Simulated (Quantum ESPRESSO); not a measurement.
Crystal: CrB2.

```
Cr B
1.0
     2.97000    0.00000    0.00000
    -1.48500    2.57210    0.00000
     0.00000    0.00000    3.07000
Cr B
1 2
Direct
  0.00000 0.00000 0.00000
  0.66667 0.33333 0.50000
  0.33333 0.66667 0.50000
```

Base run:

```yaml
Program: Quantum ESPRESSO 7.5
Functional: PBEsol
Potentials_or_basis: GBRV 1.5 PBEsol
Cutoff: 612 eV
Density_cutoff: 4898 eV
k_mesh: 10 × 10 × 9
Occupations: fermi-dirac, width 0.05 eV
Spin: collinear spin, ferromagnetic start
Starting_moments: "[3.0, 0.0, 0.0] μB"
Hubbard_terms: Cr d U = 4 eV
```

Its results: band gap on the k mesh none (metal or under the smearing width); pressure 12.2 GPa; net moment 2.55 μB per cell; site moments Cr +2.58; B -0.09 μB.

Task: After a change of settings the same cell gave: band gap on the k mesh none (metal or under the smearing width); pressure -3.6 GPa; net moment 1.89 μB per cell; site moments Cr +1.85; B -0.04 μB. Which change was it?
A. hubbard terms from Cr d U = 4 eV to Cr d U = 1 eV
B. hubbard terms from Cr d U = 4 eV to none
C. hubbard terms from Cr d U = 4 eV to Cr d U = 2 eV
D. k mesh from 10 × 10 × 9 to 8 × 8 × 7; hubbard terms from Cr d U = 4 eV to none; hubbard projectors from ortho-atomic to none

Result: A.

Caveats: a cell with one magnetic atom can't hold antiferromagnetic order, which such compounds often take; the U is typed as a test and isn't derived for this compound.

Not every run made on this cell is shown here.

Cost: 9 timed runs behind this (inputs of 3 atoms) needed 21 s to 4.8 min of wall time each (median 23 s), on 1 to 2 threads or MPI ranks of Arm Neoverse N1 or Arm Neoverse V1. Of these: PBEsol single point, 22 s on 2 MPI ranks; PBEsol+U single point (7 runs), 21 to 27 s each on 2 MPI ranks. The times give a sense of scale, and aren't a controlled comparison. The hosts were shared with other jobs, which can slow a run.
